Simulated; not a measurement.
**SiO₂: one atom moved over a plane**

Theory: DFT r2SCAN, scalar-relativistic, plane waves, PAW. The runs took a 500 eV cutoff, a Γ-centred 6×6×8 mesh and Gaussian smearing (0.05 eV). No spin polarisation. Energies are free energies at this smearing, counted from the undisturbed cell; pressure is positive in compression.

The starting cell (relaxed at this level; this rutile-type form isn't the usual structure):

```
CELL_PARAMETERS angstrom
4.18541 0.00000 0.00000
0.00000 4.18541 0.00000
0.00000 0.00000 2.66874
ATOMIC_POSITIONS crystal
Si 0.50000 0.50000 0.50000
Si 0.00000 0.00000 0.00000
O 0.69389 0.69389 0.00000
O 0.19389 0.80611 0.50000
O 0.30611 0.30611 0.00000
O 0.80611 0.19389 0.50000
```

Atom 1 (Si) is moved by p along (1.000, 0.000, 0.000) and q along (0.000, 0.000, 1.000) (Å), all else fixed. Points are written (p, q).

p was sampled at -0.450, -0.225, 0.000, 0.225, 0.450 and q at -0.450, -0.225, 0.000, 0.225, 0.450.

Q: Where on the computed points is the energy highest, and how high?

A: At (-0.450, -0.450), (-0.450, 0.450), (0.450, -0.450), (0.450, 0.450): 7.86 eV/cell.

Q: Away from (0, 0), which computed point is lowest?

A: (0.000, -0.225), (0.000, 0.225): 0.62 eV/cell.

The map, in eV/cell:

| p \ q | -0.450 | -0.225 | 0.000 | 0.225 | 0.450 |
| --- | --- | --- | --- | --- | --- |
| -0.450 | 7.86 | 4.03 | 3.01 | 4.03 | 7.86 |
| -0.225 | 4.16 | 1.54 | 0.80 | 1.54 | 4.16 |
| 0.000 | 2.73 | 0.62 | 0.00 | 0.62 | 2.73 |
| 0.225 | 4.16 | 1.54 | 0.80 | 1.54 | 4.16 |
| 0.450 | 7.86 | 4.03 | 3.01 | 4.03 | 7.86 |

Cost: 9 of the runs behind this (r2SCAN single point; inputs of 6 atoms) took 4.7 to 26 s of wall time each (median 18 s), on 2 threads of Intel Xeon Platinum 8259CL (Skylake/Cascade Lake) or virtual AMD Turin (Zen 5). Launch command: `dft run input.yaml --threads 2 --pin off --max-ram 5120MiB --backend cpu --events-out ev --progress --plain --runs-dir out`. The hosts were shared, so the times are rough. The program was a development build.
